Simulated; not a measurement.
# VPt2: convergence with k mesh

Input of the first run (k mesh 3 × 3 × 4); the others differ in this setting and in those tied to it:

File input.yaml:

```yaml
crystal:
  lattice:
    - [-1.365, 1.9, 4.1615]
    - [1.365, -1.9, 4.1615]
    - [1.365, 1.9, -4.1615]
  atoms:
    - { symbol: Pt, position: [0.334323, 0.348654, 0.004359] }
    - { symbol: Pt, position: [0.671913, 0.657678, 0.010603] }
    - { symbol: V, position: [0.000844, 0.010118, -0.001328], spin: 2.0 }
hamiltonian:
  xc: lda
  pseudopotentials: { kind: paw, source: jth, xc_functional: pbe }
magnetization:
  spin_polarized: true
kpoints:
  mp_grid: { grid: [3, 3, 4] }
scf:
  occupations: { method: methfessel_paxton, width: 0.1 }
output:
  forces: true
  stress: true
  eigenvalues: true
```

Potentials or basis: JTH PAW.

Command:

```sh
$ dft run input.yaml --threads 2 --pin off --max-ram 5632MiB --backend cpu --events-out ev --progress --plain --runs-dir out
```

The cell isn't the ideal one: atoms moved at random, drawn with an rms of 0.05 Å.

Hardware: 2 threads of Intel(R) Xeon(R) Platinum 8488C (Sapphire Rapids), with other jobs on the host.

Task: The values tried are 3 × 3 × 4, 3 × 4 × 5, 4 × 5 × 6, 5 × 6 × 7, 6 × 7 × 9, 7 × 9 × 11, 9 × 12 × 13, loosest first. From which on does the pressure stay within 0.1 GPa of the tightest run that finished?

Result: From 6 × 7 × 9 on.

```
     k mesh  energy less the tightest run, at zero smearing (meV/atom)  pressure (GPa)  largest force (eV/Å)  SCF cycles  CPU time (s)  peak memory (GiB)
  3 × 3 × 4                                                      20.91           -7.61                 0.719          21            26               0.56
  3 × 4 × 5                                                     -16.26           -7.82                 0.701          18            34               0.65
  4 × 5 × 6                                                       0.60           -7.68                 0.753          15            60               0.87
  5 × 6 × 7                                                       3.09           -7.57                 0.706          16           100                1.1
  6 × 7 × 9                                                       1.39           -7.60                 0.708          17           190                1.8
 7 × 9 × 11                                                       1.23           -7.65                 0.723          17           360                2.9
9 × 12 × 13                                                       0.00           -7.68                 0.737          15           690                4.1
```

Not settled before the last step: the energy (to 1 meV/atom), the largest force (to 0.005 eV/Å). Meshes of other sizes hit other points, so gaps and Fermi surfaces needn't settle smoothly. The tightest run that finished is the yardstick and may itself not be fully converged.

Caveat, for the tightest run too: the starting moments weren't kept. Spin-orbit coupling is left out, which matters for the levels of Pt.
